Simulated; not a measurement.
ReH4NO4: field gradients at two levels of theory

Cell: an entry of the Crystallography Open Database (COD; perhaps a calculated or model structure) whose atoms were relaxed with PBE, the cell held.

Space group I4_1/a:1 (No. 88); a = 6.0009, c = 12.3989 Å.

```
site  Wyckoff  site symmetry       x       y       z
  Re       4b           -4..  0.5000  0.0000  0.2500
   H      16f              1  0.9547  0.3684  0.2995
   N       4a           -4..  0.0000  0.5000  0.2500
   O      16f              1  0.7053  0.1200  0.1695
```

One atom of each set is listed; the run and its k-mesh use a cell of 20 atoms with edges of 7.51, 7.51, 7.51 Å.

First run. Computed with an electronic-structure code: DFT, PBE, plane waves and PAW, scalar-relativistic, 420 eV cutoff, Γ-centred 5×5×5 k-points, Fermi–Dirac smearing 0.02 eV.

```csv
site,V_zz (10²¹ V/m²),η
Re,0.81,0.00
H,2.81,0.01
N,0.10,0.00
O,3.07,0.16
```

Second run. The same atoms and settings, except that the functional is r2SCAN and the cutoff is 500 eV.

Question: What does the second run give?

Answer: 

| site | V_zz | η | change of V_zz |
| --- | --- | --- | --- |
| Re | 0.98 | 0.00 | +0.17 |
| H | 2.73 | 0.01 | -0.08 |
| N | 0.089 | 0.00 | -0.01 |
| O | 3.31 | 0.14 | +0.24 |

The largest change of V_zz is on O, from 3.07 to 3.31. In per cent, |V_zz| changes by +21 on Re, -3 on H, +8 on O (all sites that start above 0.5).

Spin–orbit coupling is left out, which by the program's warning shifts gradients at and beside heavy atoms such as Re by some per cent, and by up to a factor of two. The lattice is static: at room temperature ammonium may turn and average the couplings of its hydrogen.
For the second run: The largest force is 0.7 eV/Å, so the atoms aren't at the calculated equilibrium and relaxing them would move these values.

Of two timed runs behind this (inputs of 20 atoms), the shorter took 47 s of wall time and the longer 54 s, on one thread of Arm Neoverse V2. Launch command: `dft run input.yaml --threads 1 --pin off --max-ram 2560MiB --backend cpu --events-out ev --progress --plain --runs-dir out`. The hosts were shared, and the program was a development build.
